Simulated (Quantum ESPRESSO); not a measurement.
Runs of Quantum ESPRESSO 7.5 on AlPt3. It takes space group Pm-3m (No. 221, cubic). The conventional cell has a = 3.890 Å, b = 3.890 Å, c = 3.890 Å, α = 90.00°, β = 90.00°, γ = 90.00°. Around Pt (site symmetry 4/mmm) lie 8 Pt at 2.75 Å and 4 Al at 2.75 Å. Al (site symmetry m-3m) has 12 Pt at 2.75 Å as nearest neighbours. The cell comes from a database or a generator and needn't be the stable form of this composition.

```csv
task,level,potentials or basis,cell,cutoff (eV),form of the LDA correlation,gap on the mesh (eV),pressure (GPa),V0 of scaled cells (Å³/atom),B0 (GPa)
single point,PBE,SSSP 1.3 efficiency PBE,as given,748,-,none,4.8,-,-
single point,PBE,SSSP 1.3 efficiency PBE,"atoms moved at random, drawn with an rms of 0.05 Å",748,-,none,5.6,-,-
equation of state,LDA,GBRV 1.5 LDA,as given,612,PZ81,-,-,(b),(a)
equation of state,PBEsol,GBRV 1.5 PBEsol,as given,612,-,-,-,14.52,254
```

Alike in all rows: no spin polarisation; k mesh 7 × 7 × 7; smearing fermi-dirac 0.05 eV.

Q: Fill in the values left out.

A: (a) 270; (b) 14.25.

A k mesh can miss the band edges, and the runs leave out spin-orbit coupling on Pt.

A gap of «none» marks a metal or a gap under the smearing width.

Wall-clock times with 4 atoms in the input: PBEsol equation of state, 89 s on 2 MPI ranks; LDA equation of state, 90 s on 2 MPI ranks; PBE single point (2 runs), 27 s to 5.1 min each on 1 to 2 threads or MPI ranks. They ran on Arm Neoverse V1 or Intel Xeon Platinum 8375C (Ice Lake). Each time covers all that its run computed. The hosts were shared with other jobs.
